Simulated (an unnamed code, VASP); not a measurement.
**Cr: VASP beside the unnamed code**

File INCAR:

```
PREC     = Accurate       # precision mode
ENCUT    = 520            # plane-wave cutoff, eV
EDIFF    = 1E-6           # SCF threshold, eV
ISMEAR   = -1             # smearing method
SIGMA    = 0.05           # smearing width, eV
LREAL    = False          # projectors in reciprocal space
LASPH    = True           # aspherical terms in the spheres
NELM     = 80             # most SCF steps
ALGO     = Normal         # electronic algorithm
ISIF     = 2              # what is computed and relaxed
LWAVE    = False          # write WAVECAR
LCHARG   = False          # write CHGCAR
GGA      = PE             # functional
NBANDS   = 19             # bands
```

KPOINTS

```
Automatic mesh
0
Gamma
  13 13 7
```

File POSCAR:

```
Cr
1.0
    1.1470505050     -2.4670251200      0.0000000000
    1.1470505050      2.4670251200      0.0000000000
    0.0000000000      0.0000000000      4.0643107400
Cr
2
Direct
    0.8705325800      0.1294674200      0.7500000000
    0.1294674200      0.8705325800      0.2500000000
```

File input.yaml:

```yaml
crystal:
  lattice:
    - [1.147050505, -2.46702512, 0.0]
    - [1.147050505, 2.46702512, 0.0]
    - [0.0, 0.0, 4.06431074]
  atoms:
    - { symbol: Cr, position: [0.87053258, 0.12946742, 0.75] }
    - { symbol: Cr, position: [0.12946742, 0.87053258, 0.25] }
hamiltonian:
  xc: pbe
  pseudopotentials: { kind: paw }
kpoints:
  mp_grid: { grid: [13, 13, 7] }
scf:
  occupations: { method: fermi_dirac, width: 0.05 }
output:
  forces: true
  stress: true
  eigenvalues: true
  write_density: true
  write_potential: true
  elf: true
  volumetric_format: npy
```

This isn't the form of Cr at room conditions, which is bcc.

Alike in both runs: task single point; functional PBE; k mesh 13 × 13 × 7; occupations fermi-dirac, width 0.05 eV; no spin polarisation.

```csv
,VASP,unnamed code
version,VASP 6.6.1,unnamed code
potentials or method,"VASP PAW PBE potentials, release 64 (Cr_pv)",unnamed-code PAW
plane-wave cutoff (eV),520,420
valence electrons in the cell,24,28
```

|  | VASP | unnamed code | unnamed code less VASP |
| --- | --- | --- | --- |
| gap on the k mesh at the Fermi level (eV) | none | none | - |
| pressure (GPa) | 7.2 | 7.6 | +0.38 |
| largest component of the traceless stress (GPa) | 3.21 | 3.28 | +0.075 |
| rms of the force components (eV/Å) | 0.103 | 0.105 | +0.0020 |

Atom by atom the forces differ by 0.002 eV/Å (rms over components). A gap of «none» marks a metal or a gap that the smearing closes. The two sets of potentials don't hold the same shells in valence.

Caveats: the run has no spin polarisation. Spin polarisation is off, so any magnetic state and its effect on volume and gap are missing.

Time and hardware:

|  | VASP | unnamed code |
| --- | --- | --- |
| wall time | not given | 1.4 s |
| run on | 1 core | 2 threads |
| processor | AMD EPYC 9R45 (Zen 5) | Intel Xeon 6975P-C (Granite Rapids) |
| launch command | `mpirun -np 1 vasp_std > vasp.out` | `dft run input.yaml --threads 2 --pin off --max-ram 5632MiB --backend cpu --events-out ev --progress --plain --runs-dir out` |

Each time is that of a single run on a host shared with other jobs, which can slow it. A time includes anything else that the run computed. The unnamed code was a development build.
